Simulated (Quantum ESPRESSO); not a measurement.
# AlP (P6_3mc) in Quantum ESPRESSO: a series of runs

One crystal, AlP, is run at these levels: LDA; tasks: single point, equation of state.

Everything below comes from runs of Quantum ESPRESSO 7.5. Logs are shortened: lines on timing, memory, paths and dates and some standing lists are left out, and cuts for length are marked.

## (1) The structure

It takes space group P6_3mc (No. 186, hexagonal). Conventional cell: a = 3.863 Å, b = 3.863 Å, c = 6.341 Å, α = 90.00°, β = 90.00°, γ = 120.00°. P (site symmetry 3m) has 4 Al at 2.37 to 2.38 Å as nearest neighbours. Al (site symmetry 3m) has 4 P at 2.37 to 2.38 Å as nearest neighbours.

Measurements of this composition are mostly on another form, of space group No. 216.

## (2) Single point, LDA, 19.26 Å³/atom

Input file pw.in:

```
&CONTROL
  calculation = 'scf'
  prefix = 'pwscf'
  outdir = './tmp'
  pseudo_dir = './pseudo'
  tstress = .true.
  disk_io = 'nowf'
/
&SYSTEM
  ibrav = 0
  nat = 4
  ntyp = 2
  ecutwfc = 45
  ecutrho = 360
  nbnd = 14
  occupations = 'smearing'
  smearing = 'fd'
  degauss = 0.00367493
/
&ELECTRONS
  conv_thr = 8d-10
  electron_maxstep = 120
  mixing_beta = 0.5
/
ATOMIC_SPECIES
P     30.9738 p_lda_v1.5.uspp.F.UPF
Al    26.9815 al_lda_v1.uspp.F.UPF
CELL_PARAMETERS angstrom
   3.7846140713    0.0000000000    0.0000000000
  -1.8923070357    3.2775719293    0.0000000000
   0.0000000000    0.0000000000    6.2119896189
ATOMIC_POSITIONS crystal
P      0.6666666667    0.3333333333    0.8749310000
P      0.3333333333    0.6666666667    0.3749310000
Al     0.6666666667    0.3333333333    0.5000690000
Al     0.3333333333    0.6666666667    0.0000690000
K_POINTS automatic
8 8 4 0 0 0
```

Potentials or basis: GBRV 1.5 LDA.

Started as:

```sh
$ OMP_NUM_THREADS=1 mpirun -n 2 pw.x -nk 2 -in pw.in > pw.out
```

pw.out:

```text
This program is part of the open-source Quantum ESPRESSO suite
     for quantum simulation of materials; please cite
         "P. Giannozzi et al., J. Phys.:Condens. Matter 21 395502 (2009);
         "P. Giannozzi et al., J. Phys.:Condens. Matter 29 465901 (2017);
         "P. Giannozzi et al., J. Chem. Phys. 152 154105 (2020);
     in publications or presentations arising from this work. More details at

     Message from routine setup:
     using ibrav=0 with symmetry is DISCOURAGED, use correct ibrav instead

     K-points division:     npool     =       2
     Subspace diagonalization in iterative solution of the eigenvalue problem:
     a serial algorithm will be used

     G-vector sticks info
     --------------------
     sticks:   dense  smooth     PW     G-vecs:    dense   smooth      PW
     Sum        1273     637    199                60047    21327    3429

     Using Slab Decomposition

     bravais-lattice index     =            0
     lattice parameter (alat)  =       7.1519  a.u.
     unit-cell volume          =     519.9974 (a.u.)^3
     number of atoms/cell      =            4
     number of atomic types    =            2
     number of electrons       =        16.00
     number of Kohn-Sham states=           14
     kinetic-energy cutoff     =      45.0000  Ry
     charge density cutoff     =     360.0000  Ry
     scf convergence threshold =      8.0E-10
     mixing beta               =       0.5000
     number of iterations used =            8  plain     mixing
     Exchange-correlation= SLA  PZ   NOGX NOGC
                           (   1   1   0   0   0   0   0)

     celldm(1)=   7.151884  celldm(2)=   0.000000  celldm(3)=   0.000000
     celldm(4)=   0.000000  celldm(5)=   0.000000  celldm(6)=   0.000000

     crystal axes: (cart. coord. in units of alat)
               a(1) = (   1.000000   0.000000   0.000000 )
               a(2) = (  -0.500000   0.866025   0.000000 )
               a(3) = (   0.000000   0.000000   1.641380 )

     reciprocal axes: (cart. coord. in units 2 pi/alat)
               b(1) = (  1.000000  0.577350 -0.000000 )
               b(2) = (  0.000000  1.154701  0.000000 )
               b(3) = (  0.000000 -0.000000  0.609243 )

     PseudoPot. # 1 for P  read from file:
     p_lda_v1.5.uspp.F.UPF
     Pseudo is Ultrasoft + core correction, Zval =  5.0
     Generated by new atomic code, or converted to UPF format
     Using radial grid of  903 points,  6 beta functions with:
                l(1) =   0
                l(2) =   0
                l(3) =   1
                l(4) =   1
                l(5) =   2
                l(6) =   2
     Q(r) pseudized with  8 coefficients,  rinner =    1.300   1.300   1.300
                                                       1.300   1.300

     PseudoPot. # 2 for Al read from file:
     al_lda_v1.uspp.F.UPF
     Pseudo is Ultrasoft + core correction, Zval =  3.0
     Generated by new atomic code, or converted to UPF format
     Using radial grid of  893 points,  3 beta functions with:
                l(1) =   0
                l(2) =   1
                l(3) =   2
     Q(r) pseudized with  8 coefficients,  rinner =    0.900   0.900   0.900
                                                       0.900   0.900

     atomic species   valence    mass     pseudopotential
     P                 5.00    30.97380     P ( 1.00)
     Al                3.00    26.98150     Al( 1.00)

     12 Sym. Ops. (no inversion) found ( 6 have fractional translation)

   Cartesian axes

     site n.     atom                  positions (alat units)
         1        P      tau(   1) = (   0.5000000   0.2886751   1.4360942  )
         2        P      tau(   2) = (  -0.0000000   0.5773503   0.6154042  )
         3        Al     tau(   3) = (   0.5000000   0.2886751   0.8208032  )
         4        Al     tau(   4) = (  -0.0000000   0.5773503   0.0001133  )

     number of k points=    30  Fermi-Dirac smearing, width (Ry)=  0.0037
                       cart. coord. in units 2pi/alat
        k(    1) = (   0.0000000   0.0000000   0.0000000), wk =   0.0078125
        k(    2) = (   0.0000000   0.0000000   0.1523109), wk =   0.0156250
        k(    3) = (   0.0000000   0.0000000  -0.3046217), wk =   0.0078125
        k(    4) = (   0.0000000   0.1443376   0.0000000), wk =   0.0468750
        k(    5) = (   0.0000000   0.1443376   0.1523109), wk =   0.0937500
        k(    6) = (   0.0000000   0.1443376  -0.3046217), wk =   0.0468750
[... 22 lines left out ...]
        k(   29) = (   0.2500000   0.5773503   0.1523109), wk =   0.0937500
        k(   30) = (   0.2500000   0.5773503  -0.3046217), wk =   0.0468750

     Dense  grid:    60047 G-vectors     FFT dimensions: (  45,  45,  72)

     Smooth grid:    21327 G-vectors     FFT dimensions: (  32,  32,  54)

     Initial potential from superposition of free atoms

     starting charge      15.9953, renormalised to      16.0000
     Starting wfcs are   16 randomized atomic wfcs

     Self-consistent Calculation

     iteration #  1     ecut=    45.00 Ry     beta= 0.50
     Davidson diagonalization with overlap
     ethr =  1.00E-02,  avg # of iterations =  4.1

     total energy              =     -44.55823348 Ry
     estimated scf accuracy    <       0.19100640 Ry

     iteration #  2     ecut=    45.00 Ry     beta= 0.50
     Davidson diagonalization with overlap
     ethr =  1.19E-03,  avg # of iterations =  2.3

     total energy              =     -44.58290782 Ry
     estimated scf accuracy    <       0.01441969 Ry

     iteration #  3     ecut=    45.00 Ry     beta= 0.50
     Davidson diagonalization with overlap
     ethr =  9.01E-05,  avg # of iterations =  4.3

     total energy              =     -44.58291913 Ry
     estimated scf accuracy    <       0.00240283 Ry

     iteration #  4     ecut=    45.00 Ry     beta= 0.50
     Davidson diagonalization with overlap
     ethr =  1.50E-05,  avg # of iterations =  3.8

     total energy              =     -44.58304049 Ry
     estimated scf accuracy    <       0.00002461 Ry

     iteration #  5     ecut=    45.00 Ry     beta= 0.50
     Davidson diagonalization with overlap
     ethr =  1.54E-07,  avg # of iterations =  6.5
[... 8 lines left out ...]
     total energy              =     -44.58308462 Ry
     estimated scf accuracy    <       0.00000017 Ry

     iteration #  7     ecut=    45.00 Ry     beta= 0.50
     Davidson diagonalization with overlap
     ethr =  1.06E-09,  avg # of iterations =  4.6

     total energy              =     -44.58308491 Ry
     estimated scf accuracy    <       0.00000010 Ry

     iteration #  8     ecut=    45.00 Ry     beta= 0.50
     Davidson diagonalization with overlap
     ethr =  6.30E-10,  avg # of iterations =  1.4

     total energy              =     -44.58308492 Ry
     estimated scf accuracy    <          8.2E-10 Ry

     iteration #  9     ecut=    45.00 Ry     beta= 0.50
     Davidson diagonalization with overlap
     ethr =  5.11E-12,  avg # of iterations =  6.0

     End of self-consistent calculation

          k = 0.0000 0.0000 0.0000 (  2671 PWs)   bands (ev):

    -6.5131  -4.6692  -0.5100   4.4766   4.4766   5.3511   5.4757   5.4757
     7.9105   9.0158   9.6510   9.6510  10.1882  11.2785

          k = 0.0000 0.0000 0.1523 (  2671 PWs)   bands (ev):

    -6.3282  -5.0879   0.2662   4.0701   4.5997   4.5997   5.3008   5.3008
     8.1306   9.5475   9.7555   9.7555  10.4423  10.8509

          k = 0.0000 0.0000-0.3046 (  2678 PWs)   bands (ev):

    -5.8045  -5.8045   2.0166   2.0166   4.9250   4.9250   4.9250   4.9250
     8.7529   8.7529  10.1719  10.1719  10.1719  10.1719

          k = 0.0000 0.1443 0.0000 (  2663 PWs)   bands (ev):

    -6.3489  -4.5437  -0.3622   3.4156   4.1856   4.5361   5.2018   5.3378
     8.5317   9.4989   9.6707  10.0353  10.4827  11.3473

          k = 0.0000 0.1443 0.1523 (  2662 PWs)   bands (ev):

    -6.1663  -4.9492   0.3738   3.5714   3.7416   4.3207   4.7905   5.1234
     8.6381   9.5548   9.9807  10.2076  10.4566  10.9849

          k = 0.0000 0.1443-0.3046 (  2652 PWs)   bands (ev):

    -5.6505  -5.6505   1.9968   1.9968   4.1004   4.1004   4.6847   4.6847
     9.1426   9.1426  10.1384  10.1384  10.7160  10.7160
[... 11 lines left out ...]
          k = 0.0000 0.2887-0.3046 (  2648 PWs)   bands (ev):

    -5.2194  -5.2194   1.4226   1.4226   3.3518   3.3518   4.2175   4.2175
     8.4031   8.4031  10.2630  10.2630  11.8946  11.8946

          k = 0.0000 0.4330 0.0000 (  2645 PWs)   bands (ev):

    -5.2004  -3.9391   0.0039   1.2312   1.5376   3.2618   3.8165   4.6794
     7.4202   8.9802   9.6083  10.2383  11.2173  12.6747

          k = 0.0000 0.4330 0.1523 (  2644 PWs)   bands (ev):

    -5.0505  -4.1681  -0.0585   0.9367   2.1109   3.4172   4.1538   4.3931
     7.4880   8.1052   9.3208  10.7450  10.8939  12.4948

          k = 0.0000 0.4330-0.3046 (  2650 PWs)   bands (ev):

    -4.6478  -4.6478   0.2518   0.2518   3.5216   3.5216   3.8462   3.8462
     7.8281   7.8281   9.1448   9.1448  12.4895  12.4895

          k = 0.0000-0.5774 0.0000 (  2674 PWs)   bands (ev):

    -4.7316  -3.9567  -0.2019   0.7478   1.6828   3.1187   3.2204   4.5608
     7.2074   8.7565   9.4601  10.1160  11.8761  12.6400

          k = 0.0000-0.5774 0.1523 (  2646 PWs)   bands (ev):

    -4.6155  -4.0570  -0.4089   0.2611   2.4392   3.2760   3.7986   4.2677
     7.4399   7.6730   9.4769  10.1493  10.8018  12.4160

          k = 0.0000-0.5774-0.3046 (  2652 PWs)   bands (ev):

    -4.3305  -4.3305  -0.3238  -0.3238   3.6981   3.6981   3.7109   3.7109
     7.6548   7.6548   8.6193   8.6193  12.5138  12.5138

          k = 0.1250 0.2165 0.0000 (  2663 PWs)   bands (ev):

    -6.0307  -4.3188  -0.0962   2.3763   3.1368   3.8479   4.8620   4.8888
     9.1344   9.2762   9.9627  10.3110  10.8275  11.2172

          k = 0.1250 0.2165 0.1523 (  2662 PWs)   bands (ev):

    -5.8537  -4.6927   0.5106   2.6562   2.7777   3.7188   4.5975   4.6548
     8.9002   9.2605  10.0414  10.3830  10.8291  11.1653

          k = 0.1250 0.2165-0.3046 (  2646 PWs)   bands (ev):

    -5.3569  -5.3569   1.7167   1.7167   3.5031   3.5031   4.1181   4.1181
     9.2572   9.2572  10.0995  10.0995  11.2023  11.2023

          k = 0.1250 0.3608 0.0000 (  2655 PWs)   bands (ev):

    -5.4457  -4.0012   0.1826   1.4232   1.9745   2.9286   4.2208   4.2943
     8.5658   9.1043  10.2965  10.4779  10.9408  11.5927

          k = 0.1250 0.3608 0.1523 (  2650 PWs)   bands (ev):

    -5.2848  -4.2873   0.3067   1.4933   2.1251   2.9895   3.9471   4.4502
     8.3602   9.1765   9.5015  10.4955  11.4052  11.7486

          k = 0.1250 0.3608-0.3046 (  2648 PWs)   bands (ev):
[... 29 lines left out ...]
          k = 0.2500 0.4330-0.3046 (  2644 PWs)   bands (ev):

    -4.3714  -4.3714   0.1816   0.1816   2.3201   2.3201   3.9341   3.9341
     8.6123   8.6123  10.4383  10.4383  11.5805  11.5806

          k = 0.2500 0.5774 0.0000 (  2634 PWs)   bands (ev):

    -4.3676  -3.9943   0.3184   0.8117   1.2765   2.3267   2.9584   3.0278
     7.5632  10.4097  11.3077  11.8164  12.1805  12.4666

          k = 0.2500 0.5774 0.1523 (  2638 PWs)   bands (ev):

    -4.2910  -4.0194   0.0170   0.3520   1.4238   2.6179   3.1030   3.6610
     8.2693   9.4914   9.9923  10.5553  12.0126  12.7244

          k = 0.2500 0.5774-0.3046 (  2640 PWs)   bands (ev):

    -4.1291  -4.1291  -0.0938  -0.0938   1.9241   1.9241   4.1112   4.1112
     8.4521   8.4521  10.1898  10.1899  11.5592  11.5592

     the Fermi energy is     6.3376 ev

!    total energy              =     -44.58308493 Ry
     estimated scf accuracy    <          1.7E-10 Ry
     smearing contrib. (-TS)   =      -0.00000000 Ry
     internal energy E=F+TS    =     -44.58308493 Ry

     The total energy is F=E-TS. E is the sum of the following terms:
     one-electron contribution =       7.79434251 Ry
     hartree contribution      =       3.57739249 Ry
     xc contribution           =     -20.47888679 Ry
     ewald contribution        =     -35.47593315 Ry

     convergence has been achieved in   9 iterations

     Computing stress (Cartesian axis) and pressure

          total   stress  (Ry/bohr**3)                   (kbar)     P=       38.54
   0.00025941   0.00000000  -0.00000000           38.16        0.00       -0.00
   0.00000000   0.00025941  -0.00000000            0.00       38.16       -0.00
  -0.00000000  -0.00000000   0.00026723           -0.00       -0.00       39.31

=------------------------------------------------------------------------------=
   JOB DONE.
=------------------------------------------------------------------------------=
```

Run time: 14 s. Hardware: 2 MPI ranks of Arm Neoverse V1, shared host; peak memory 0.36 GiB.

Results:

| Property | Result |
| --- | --- |
| Free energy | -606.5838 eV |
| Pressure | 3.9 GPa |
| Band gap on the k mesh | 1.73 eV, indirect (least direct gap 2.43 eV) |

## (3) Single point, LDA, 19.67 Å³/atom

pw.in: that of step 2 with these lines changed.

```diff
@@ -28,5 +28,5 @@
 CELL_PARAMETERS angstrom
-   3.7846140713    0.0000000000    0.0000000000
-  -1.8923070357    3.2775719293    0.0000000000
-   0.0000000000    0.0000000000    6.2119896189
+   3.8112671612    0.0000000000    0.0000000000
+  -1.9056335806    3.3006541822    0.0000000000
+   0.0000000000    0.0000000000    6.2557374661
 ATOMIC_POSITIONS crystal
```

Potentials or basis: GBRV 1.5 LDA.

Started as:

```sh
$ OMP_NUM_THREADS=1 mpirun -n 2 pw.x -nk 2 -in pw.in > pw.out
```

Run time: 14 s. Hardware: 2 MPI ranks of Arm Neoverse V1, shared host; peak memory 0.38 GiB.

Results (log left out):

```yaml
Free_energy: -606.6122 eV
Pressure: 1.7 GPa
Band_gap_on_the_k_mesh: 1.75 eV, indirect (least direct gap 2.37 eV)
```

## (4) Single point, LDA, 20.08 Å³/atom

pw.in: that of step 3 with these lines changed.

```diff
@@ -28,5 +28,5 @@
 CELL_PARAMETERS angstrom
-   3.8112671612    0.0000000000    0.0000000000
-  -1.9056335806    3.3006541822    0.0000000000
-   0.0000000000    0.0000000000    6.2557374661
+   3.8375525929    0.0000000000    0.0000000000
+  -1.9187762965    3.3234180339    0.0000000000
+   0.0000000000    0.0000000000    6.2988818465
 ATOMIC_POSITIONS crystal
```

Started as:

```sh
$ OMP_NUM_THREADS=1 mpirun -n 2 pw.x -nk 2 -in pw.in > pw.out
```

It took 13 s on 2 MPI ranks of Arm Neoverse V1, shared host; peak memory 0.38 GiB.

Results (log left out):

```yaml
Free_energy: -606.6199 eV
Pressure: -0.2 GPa
Band_gap_on_the_k_mesh: 1.77 eV, indirect (least direct gap 2.30 eV)
```

## (5) Single point, LDA, 20.49 Å³/atom

pw.in: that of step 4 with these lines changed.

```diff
@@ -28,5 +28,5 @@
 CELL_PARAMETERS angstrom
-   3.8375525929    0.0000000000    0.0000000000
-  -1.9187762965    3.3234180339    0.0000000000
-   0.0000000000    0.0000000000    6.2988818465
+   3.8634827889    0.0000000000    0.0000000000
+  -1.9317413945    3.3458742423    0.0000000000
+   0.0000000000    0.0000000000    6.3414431500
 ATOMIC_POSITIONS crystal
```

Started as:

```sh
$ OMP_NUM_THREADS=1 mpirun -n 2 pw.x -nk 2 -in pw.in > pw.out
```

It took 13 s on 2 MPI ranks of Arm Neoverse V1, shared host; peak memory 0.38 GiB.

The run converged. Its results:

| Property | Result |
| --- | --- |
| Free energy | -606.6091 eV |
| Pressure | -1.9 GPa |
| Band gap on the k mesh | 1.79 eV, indirect (least direct gap 2.24 eV) |

## (6) Single point, LDA, 20.90 Å³/atom

pw.in: that of step 5 with these lines changed.

```diff
@@ -28,5 +28,5 @@
 CELL_PARAMETERS angstrom
-   3.8634827889    0.0000000000    0.0000000000
-  -1.9317413945    3.3458742423    0.0000000000
-   0.0000000000    0.0000000000    6.3414431500
+   3.8890695133    0.0000000000    0.0000000000
+  -1.9445347567    3.3680329956    0.0000000000
+   0.0000000000    0.0000000000    6.3834406862
 ATOMIC_POSITIONS crystal
```

Potentials or basis: GBRV 1.5 LDA.

Started as:

```sh
$ OMP_NUM_THREADS=1 mpirun -n 2 pw.x -nk 2 -in pw.in > pw.out
```

It took 13 s on 2 MPI ranks of Arm Neoverse V1, shared host; peak memory 0.38 GiB.

It converged, with:

* Free energy: -606.5814 eV
* Pressure: -3.5 GPa
* Band gap on the k mesh: 1.81 eV, indirect (least direct gap 2.17 eV)

## (7) Single point, LDA, 21.31 Å³/atom

pw.in: that of step 6 with these lines changed.

```diff
@@ -28,5 +28,5 @@
 CELL_PARAMETERS angstrom
-   3.8890695133    0.0000000000    0.0000000000
-  -1.9445347567    3.3680329956    0.0000000000
-   0.0000000000    0.0000000000    6.3834406862
+   3.9143239191    0.0000000000    0.0000000000
+  -1.9571619596    3.3899039526    0.0000000000
+   0.0000000000    0.0000000000    6.4248927612
 ATOMIC_POSITIONS crystal
```

Started as:

```sh
$ OMP_NUM_THREADS=1 mpirun -n 2 pw.x -nk 2 -in pw.in > pw.out
```

Wall time 13 s (2 MPI ranks of Arm Neoverse V1, shared host); peak memory 0.4 GiB.

It converged, with:

| Item | Value |
| --- | --- |
| Free energy | -606.5386 eV |
| Pressure | -4.9 GPa |
| Band gap on the k mesh | 1.82 eV, indirect (least direct gap 2.11 eV) |

## (8) Single point, LDA, 21.72 Å³/atom

pw.in: that of step 7 with these lines changed.

```diff
@@ -28,5 +28,5 @@
 CELL_PARAMETERS angstrom
-   3.9143239191    0.0000000000    0.0000000000
-  -1.9571619596    3.3899039526    0.0000000000
-   0.0000000000    0.0000000000    6.4248927612
+   3.9392565908    0.0000000000    0.0000000000
+  -1.9696282954    3.4114962797    0.0000000000
+   0.0000000000    0.0000000000    6.4658167484
 ATOMIC_POSITIONS crystal
```

Started as:

```sh
$ OMP_NUM_THREADS=1 mpirun -n 2 pw.x -nk 2 -in pw.in > pw.out
```

It took 15 s on 2 MPI ranks of Arm Neoverse V1, shared host; peak memory 0.4 GiB.

Results (log left out):

- Free energy: -606.4822 eV
- Pressure: -6.1 GPa
- Band gap on the k mesh: 1.84 eV, indirect (least direct gap 2.05 eV)

## (9) Equation of state, LDA

Potentials or basis: GBRV 1.5 LDA.

This step only gathers the single runs of the series.

Results:

- Equilibrium volume: 20.04 Å³/atom
- Bulk modulus at fixed shape and positions: 90 GPa
- Pressure derivative of the bulk modulus: 4.1

Energy against volume, from the lowest point:
| volume (Å³/atom) | energy (meV/atom) |
| --- | --- |
| 19.264 | 9.03 |
| 19.674 | 1.93 |
| 20.084 | 0.00 |
| 20.494 | 2.71 |
| 20.903 | 9.64 |
| 21.313 | 20.33 |
| 21.723 | 34.43 |

Caveat: the cell was scaled at fixed shape and fractional positions, which overstates the stiffness of a crystal with free parameters, most of all of layers and chains.

## (10) For comparison

An earlier run on the cell as given: functional PBE; potentials or basis SSSP 1.3 efficiency PBE; cutoff 748 eV; density cutoff 5987 eV; k mesh 8 × 8 × 4; occupations fermi-dirac, width 0.05 eV; no spin polarisation.

* Pressure: 1.6 GPa
* Band gap on the k mesh: 1.94 eV, indirect (least direct gap 2.41 eV)
